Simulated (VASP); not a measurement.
# GaAs (R3m) in VASP: band structure with PBEsol

Aim: the band structure of GaAs with PBEsol.

Everything below comes from runs of VASP 6.6.1. Logs are shortened: lines on timing, memory, paths and dates and some standing lists are left out, and cuts for length are marked.

## 1. The crystal as given

It takes space group R3m (No. 160, trigonal). The conventional cell has a = 3.844 Å, b = 3.844 Å, c = 10.001 Å, α = 90.00°, β = 90.00°, γ = 120.00°. As (site symmetry 3m) has 4 Ga at 2.39 to 2.44 Å as nearest neighbours. Around Ga (site symmetry 3m) lie 4 As at 2.39 to 2.44 Å.

## 2. Band structure, PBEsol

Contents of INCAR:

```
SYSTEM = GaAs
PREC = Accurate
ENCUT = 520
EDIFF = 1E-7
ISMEAR = 0
SIGMA = 0.03
LREAL = .FALSE.
LASPH = .TRUE.
NELM = 80
ALGO = Fast
ISIF = 2
LWAVE = .FALSE.
LCHARG = .FALSE.
GGA = PS
NBANDS = 16
ICORELEVEL = 1
```

Contents of KPOINTS:

```
regular mesh
0
G
  12 12 12
  0 0 0
```

Contents of POSCAR:

```
GaAs                                    
1.0
    3.8436175000      0.0000000000      0.0000000000
   -1.9218087500      3.3286704000      0.0000000000
    1.9218087500      1.1095568000      3.3336178002
  As              Ga            
     1     1
Direct
     0.9939590816188856    0.9969795408094428    0.0090613775716716
     0.5060409183811144    0.7530204591905572    0.7409386224283284
```

Contents of KPOINTS_OPT:

```
explicit points
181
Reciprocal
 0.0000000000  0.0000000000  0.0000000000 1
 0.0000000000  0.0263157895  0.0000000000 1
 0.0000000000  0.0526315789  0.0000000000 1
 0.0000000000  0.0789473684  0.0000000000 1
 0.0000000000  0.1052631579  0.0000000000 1
 0.0000000000  0.1315789474  0.0000000000 1
[... 173 lines left out ...]
 0.0000000000  0.3956010790 -0.3681329737 1
 0.0000000000  0.0000000000  0.0000000000 1
```

Potentials or basis: VASP PAW PBE potentials, release 64 (As, Ga_d).

The run is started by

```
$ cat potpaw_PBE.64/As/POTCAR potpaw_PBE.64/Ga_d/POTCAR > POTCAR
$ mpirun -np 1 vasp_std > vasp.out
```

OUTCAR:

```text
SYSTEM = GaAs
   PREC = Accurate
   ENCUT = 520
   EDIFF = 1E-7
   ISMEAR = 0
   LREAL = .FALSE.
   LASPH = .TRUE.
   NELM = 80
   ISIF = 2
   GGA = PS

 ion  position               nearest neighbor table
   1  0.994  0.997  0.009-   2 2.39   2 2.39   2 2.39   2 2.44
   2  0.506  0.753  0.741-   1 2.39   1 2.39   1 2.39   1 2.44

  LATTYP: Found a trigonal (rhomboedric) cell.
 ALAT       =     4.0046813615
 COS(alpha) =     0.5394101152

  Lattice vectors:

 A1 = (   0.0000000000,  -2.2191136000,   3.3336178002)
 A2 = (   1.9218087500,   1.1095568000,   3.3336178002)
 A3 = (  -1.9218087500,   1.1095568000,   3.3336178002)

Analysis of symmetry for initial positions (statically):
=====================================================================
 Subroutine PRICEL returns:
 Original cell was already a primitive cell.

 Routine SETGRP: Setting up the symmetry group for a
 trigonal (rhombohedral) supercell.

 Subroutine GETGRP returns: Found  6 space group operations
 (whereof  6 operations were pure point group operations)
 out of a pool of 12 trial point group operations.

The static configuration has the point symmetry C_3v.

Analysis of symmetry for dynamics (positions and initial velocities):
=====================================================================
 Subroutine PRICEL returns:
 Original cell was already a primitive cell.

 Routine SETGRP: Setting up the symmetry group for a
 trigonal (rhombohedral) supercell.

 Subroutine GETGRP returns: Found  6 space group operations
 (whereof  6 operations were pure point group operations)
 out of a pool of 12 trial point group operations.

The dynamic configuration has the point symmetry C_3v.

 Subroutine INISYM returns: Found  6 space group operations
 (whereof  6 operations are pure point group operations),
 and found     1 'primitive' translations

----------------------------------------------------------------------------------------

                                     Primitive cell

  volume of cell :      42.6508

  direct lattice vectors                    reciprocal lattice vectors
     3.843617500  0.000000000  0.000000000     0.260171570  0.150210126 -0.199982933
    -1.921808750  3.328670400  0.000000000     0.000000000  0.300420252 -0.099991467
     1.921808750  1.109556800  3.333617800     0.000000000  0.000000000  0.299974400

  length of vectors
     3.843617500  3.843617502  4.004681361     0.360895416  0.316623785  0.299974400

  position of ions in fractional coordinates (direct lattice)
     0.993959082  0.996979541  0.009061378
     0.506040918  0.753020459  0.740938622

  ion indices of the primitive-cell ions
   primitive index   ion index
                 1           1
                 2           2

----------------------------------------------------------------------------------------

 KPOINTS: regular mesh

Automatic generation of k-mesh.
 Grid dimensions read from file:
 generate k-points for:   12   12   12

 Generating k-lattice:

  Cartesian coordinates                     Fractional coordinates (reciprocal lattice)
     0.021680964  0.012517510 -0.016665244     0.083333333  0.000000000  0.000000000
     0.000000000  0.025035021 -0.008332622     0.000000000  0.083333333  0.000000000
     0.000000000  0.000000000  0.024997867     0.000000000  0.000000000  0.083333333

  Length of vectors
     0.030074618  0.026385315  0.024997867

  Shift w.r.t. Gamma in fractional coordinates (k-lattice)
     0.000000000  0.000000000  0.000000000

 Subroutine IBZKPT returns following result:
 ===========================================

 Found    189 irreducible k-points:

 Following reciprocal coordinates:
            Coordinates               Weight
  0.000000  0.000000  0.000000      1.000000
  0.083333  0.000000 -0.000000      6.000000
  0.166667  0.000000 -0.000000      6.000000
  0.250000 -0.000000 -0.000000      6.000000
  0.333333 -0.000000  0.000000      6.000000
  0.416667 -0.000000  0.000000      6.000000
[... 16 lines left out ...]
  0.166667  0.250000 -0.000000     12.000000
  0.250000  0.250000  0.000000     12.000000
 [... further k-points ...]
   k-points           NKPTS =    189   k-points in BZ     NKDIM =    189   number of bands    NBANDS=     16
   number of dos      NEDOS =    301   number of ions     NIONS =      2
   total plane-waves  NPLWV =  27000
   dimension x,y,z NGX =    30 NGY =   30 NGZ =   30
   dimension x,y,z NGXF=    60 NGYF=   60 NGZF=   60
   ions per type =               1   1
   NGX,Y,Z   is equivalent  to a cutoff of  12.98, 12.98, 12.45 a.u.
   NGXF,Y,Z  is equivalent  to a cutoff of  25.95, 25.95, 24.91 a.u.
 SYSTEM =  GaAs
   PREC   = accura    normal or accurate (medium, high low for compatibility)
   ISTART =      0    job   : 0-new  1-cont  2-samecut
   ICHARG =      2    charge: 1-file 2-atom 10-const
   ISPIN  =      1    spin polarized calculation?
   LNONCOLLINEAR =      F non collinear calculations
   LSORBIT =      F    spin-orbit coupling
   LASPH  =      T    aspherical Exc in radial PAW
   ENCUT  =  520.0 eV  38.22 Ry    6.18 a.u.   7.15  7.15  7.45*2*pi/ulx,y,z
   NELM   =     80;   NELMIN=  2; NELMDL= -5     # of ELM steps
   EDIFF  = 0.1E-06   stopping-criterion for ELM
   LREAL  =      F    real-space projection
   EDIFFG = 0.1E-05   stopping-criterion for IOM
   NSW    =      0    number of steps for IOM
   IBRION =     -1    ionic relax: 0-MD 1-quasi-New 2-CG
   NFREE  =      0    steps in history (QN), initial steepest desc. (CG)
   ISIF   =      2    stress and relaxation
   ISYM   =      2    0-nonsym 1-usesym 2-fastsym
   POTIM  = 0.5000    time-step for ionic-motion
   TEBEG  =    0.0;   TEEND  =   0.0 temperature during run
   PSTRESS=    0.0 pullay stress
   NELECT =      18.0000    total number of electrons
   NUPDOWN=      -1.0000    fix difference up-down
   EMIN   =  10.00;   EMAX   =-10.00  energy-range for DOS
   EFERMI =   0.00;   METHOD = LEGACY
   ISMEAR =     0;   SIGMA  =   0.03  broadening in eV -4-tet -1-fermi 0-gaus
   EFERMI_NEDOS =   21; number of points for ismear=-14 and -15
   IALGO  =     68    algorithm
   IMIX   =      4    mixing-type and parameters
     AMIX     =   0.40;   BMIX     =  1.00
     AMIX_MAG =   1.60;   BMIX_MAG =  1.00
  volume/ion in A,a.u.               =      21.33       143.91
  Fermi-wavevector in a.u.,A,eV,Ry     =   1.227977  2.320539 20.516585  1.507926
  Thomas-Fermi vector in A             =   2.362920
   LORBIT       =      0    0 simple, 1 ext, 2 COOP (PROOUT), +10 PAW based schemes
   GGA     = PS    functional components
   LHFCALC =     F    Hartree Fock is set to
   AEXX    =    0.0000 exact exchange contribution
   IVDW    =     0    specifies the selected vdW correction
   LEPSILON=     F    determine dielectric tensor
   LRPA    =     F    only Hartree local field effects (RPA)
 non-spin polarized calculation
 RMM-DIIS sequential band-by-band and
 Gauss-broadening in eV      SIGMA  =   0.03
  energy-cutoff  :      520.00
  volume of cell :       42.65
 maximum number of plane-waves:      1163
 NGX is ok and might be reduce to    30
   NGX = 15   NGY = 15   NGZ = 15

 number of electron      17.9999998 magnetization

 Free energy of the ion-electron system (eV)
  ---------------------------------------------------
  ext. energy  EPLUGINS =         0.00000000
  ---------------------------------------------------
  free energy    TOTEN  =        -9.01205200 eV

  energy without entropy =       -9.01205200  energy(sigma->0) =       -9.01205200

 the core state eigenenergies are
   1-  1s -11707.4674  2s  -1476.0839  2p  -1292.9044  3s   -180.1264  3p   -123.5090
       3d    -30.5475
   2-  1s -10220.0939  2s  -1253.5177  2p  -1089.9817  3s   -139.4047  3p    -90.1316

 E-fermi :   4.6894     XC(G=0): -10.0367

 val. band max:        4.5688003798   @ k =   0.0000   0.0000   0.0000
 cond. band min:       5.0939219664   @ k =   0.0000   0.0000   0.0000
 fundamental gap:      0.5251215866
 Fermi energy:         4.6893853007

 k-point     1 :       0.0000    0.0000    0.0000
  band No.  band energies     occupation
      1     -10.5281      2.00000
      2     -10.5270      2.00000
      3     -10.5270      2.00000
      4     -10.4328      2.00000
      5     -10.4328      2.00000
      6      -8.8169      2.00000
[... 8 lines left out ...]
     15      14.6423      0.00000
     16      14.6423      0.00000

 k-point     2 :       0.0833    0.0000   -0.0000
  band No.  band energies     occupation
      1     -10.5411      2.00000
      2     -10.5236      2.00000
      3     -10.5234      2.00000
      4     -10.4345      2.00000
      5     -10.4318      2.00000
      6      -8.6967      2.00000
[... 8 lines left out ...]
     15      13.2547      0.00000
     16      14.7531      0.00000

 k-point     3 :       0.1667    0.0000   -0.0000
  band No.  band energies     occupation
      1     -10.5732      2.00000
      2     -10.5134      2.00000
      3     -10.5123      2.00000
      4     -10.4399      2.00000
      5     -10.4289      2.00000
      6      -8.3482      2.00000
[... 8 lines left out ...]
     15      14.2043      0.00000
     16      15.0934      0.00000

 k-point     4 :       0.2500   -0.0000   -0.0000
  band No.  band energies     occupation
      1     -10.6092      2.00000
      2     -10.4994      2.00000
      3     -10.4966      2.00000
      4     -10.4482      2.00000
      5     -10.4248      2.00000
      6      -7.8007      2.00000
[... 8 lines left out ...]
     15      15.6719      0.00000
     16      15.9957      0.00000
[... 324 lines left out ...]
 k-point    22 :       0.0833    0.2500    0.0000
  band No.  band energies     occupation
      1     -10.6092      2.00000
      2     -10.5090      2.00000
      3     -10.5047      2.00000
      4     -10.4358      2.00000
      5     -10.4283      2.00000
      6      -7.6243      2.00000
[... 8 lines left out ...]
     15      13.8349      0.00000
     16      14.8626      0.00000

 k-point    23 :       0.1667    0.2500   -0.0000
  band No.  band energies     occupation
      1     -10.6297      2.00000
      2     -10.5018      2.00000
      3     -10.4935      2.00000
      4     -10.4406      2.00000
      5     -10.4253      2.00000
      6      -7.0803      2.00000
[... 8 lines left out ...]
     15      15.1771      0.00000
     16      16.4684      0.00000

 k-point    24 :       0.2500    0.2500    0.0000
  band No.  band energies     occupation
      1     -10.6453      2.00000
      2     -10.4943      2.00000
      3     -10.4817      2.00000
      4     -10.4458      2.00000
      5     -10.4244      2.00000
      6      -6.4944      2.00000
[... 8 lines left out ...]
     15      16.3041      0.00000
     16      17.1442      0.00000

 [... further k-points ...]
[... 5 lines left out ...]
  --------------------------------------------------------------------------------------
  -------------------------------------------------------------------------------------
  Total        1.9967047      1.9967047      0.0073854     -0.0000000      0.0000000      0.0000000
  in kB       75.0062854     75.0062856      0.2774316     -0.0000000      0.0000000      0.0000000
  external PRESSURE =      50.0966675 kB  Pullay stress =       0.0000000 kB

 VOLUME and BASIS-vectors are now :
 -----------------------------------------------------------------------------
  energy-cutoff  :      520.00
  volume of cell :       42.65
      direct lattice vectors                 reciprocal lattice vectors
     3.843617500  0.000000000  0.000000000     0.260171570  0.150210126 -0.199982933
    -1.921808750  3.328670400  0.000000000     0.000000000  0.300420252 -0.099991467
     1.921808750  1.109556800  3.333617800     0.000000000  0.000000000  0.299974400

 POSITION                                       TOTAL-FORCE (eV/Angst)
 -----------------------------------------------------------------------------------
      1.92181      3.32867      0.03021         0.000000     -0.000000     -0.002068
      1.92181      3.32867      2.47001        -0.000000      0.000000      0.002068
 -----------------------------------------------------------------------------------
    total drift:                               -0.000000     -0.000002     -0.000297

  FREE ENERGIE OF THE ION-ELECTRON SYSTEM (eV)
  ---------------------------------------------------
  free  energy   TOTEN  =        -9.0120520044 eV

  energy  without entropy=       -9.0120520044  energy(sigma->0) =       -9.01205200
```

It took 1.7 min on 1 thread of Intel Xeon 6975P-C (Granite Rapids), shared host; peak memory 0.34 GiB.

What came out:

```
Free energy             : -9.0121 eV
Pressure                : 5.0 GPa
Band gap on the k mesh  : 0.53 eV, direct
Band gap along the path : 0.53 eV, direct
```

Forces in eV/Å, atoms in the order of the input:
```
As   0.000  0.000 -0.002
Ga   0.000  0.000  0.002
```

Stress tensor (GPa, compression positive):
```
7.50 0.00 0.00
0.00 7.50 0.00
0.00 0.00 0.03
```

Levels at the corners of the path, in eV from the valence-band top:
```csv
point,band 5,band 6,band 7,band 8,band 9,band 10,band 11,band 12,band 13,band 14
Γ,-15.00,-13.39,-0.62,0.00,0.00,0.53,3.26,3.74,3.74,7.43
L,-14.99,-11.33,-7.16,-1.70,-1.37,0.66,4.22,4.40,7.30,10.26
L,-14.99,-11.33,-7.16,-1.70,-1.37,0.66,4.22,4.40,7.30,10.26
B1,-15.00,-10.51,-7.10,-4.07,-3.85,3.95,4.45,5.59,6.28,10.98
B,-15.00,-10.51,-7.10,-4.07,-3.85,3.95,4.45,5.59,6.28,10.98
Z,-15.00,-11.66,-7.36,-1.11,-1.11,1.52,4.72,4.72,7.75,10.14
Z,-15.00,-11.66,-7.36,-1.11,-1.11,1.52,4.72,4.72,7.75,10.14
Γ,-15.00,-13.39,-0.62,0.00,0.00,0.53,3.26,3.74,3.74,7.43
Γ,-15.00,-13.39,-0.62,0.00,0.00,0.53,3.26,3.74,3.74,7.43
X,-15.00,-10.59,-7.07,-4.39,-2.82,1.35,5.23,7.20,8.22,8.47
Q,-15.00,-10.59,-7.07,-4.39,-2.82,1.35,5.23,7.20,8.22,8.47
F,-14.99,-10.59,-7.32,-3.35,-2.84,0.80,1.56,10.05,10.18,11.49
F,-14.99,-10.59,-7.32,-3.35,-2.84,0.80,1.56,10.05,10.18,11.49
P1,-14.99,-10.66,-7.15,-4.44,-2.46,1.88,3.72,7.67,8.07,9.60
P1,-14.99,-10.66,-7.15,-4.44,-2.46,1.88,3.72,7.67,8.07,9.60
Z,-15.00,-11.66,-7.36,-1.11,-1.11,1.52,4.72,4.72,7.75,10.14
L,-14.99,-11.33,-7.16,-1.70,-1.37,0.66,4.22,4.40,7.30,10.26
P,-14.99,-10.66,-7.15,-4.44,-2.46,1.88,3.72,7.67,8.07,9.60
```

Core levels (eV, on the scale of the bands):
| atom | levels |
| --- | --- |
| 1 As | 1s -11707.5, 2s -1476.1, 2p -1292.9, 3s -180.1, 3p -123.5, 3d -30.5 |
| 2 Ga | 1s -10220.1, 2s -1253.5, 2p -1090.0, 3s -139.4, 3p -90.1 |

Caveat: the PAW data sets were made with another functional, which shifts forces and pressure a little. PBEsol gaps usually lie below the measured ones, often by a third to a half.
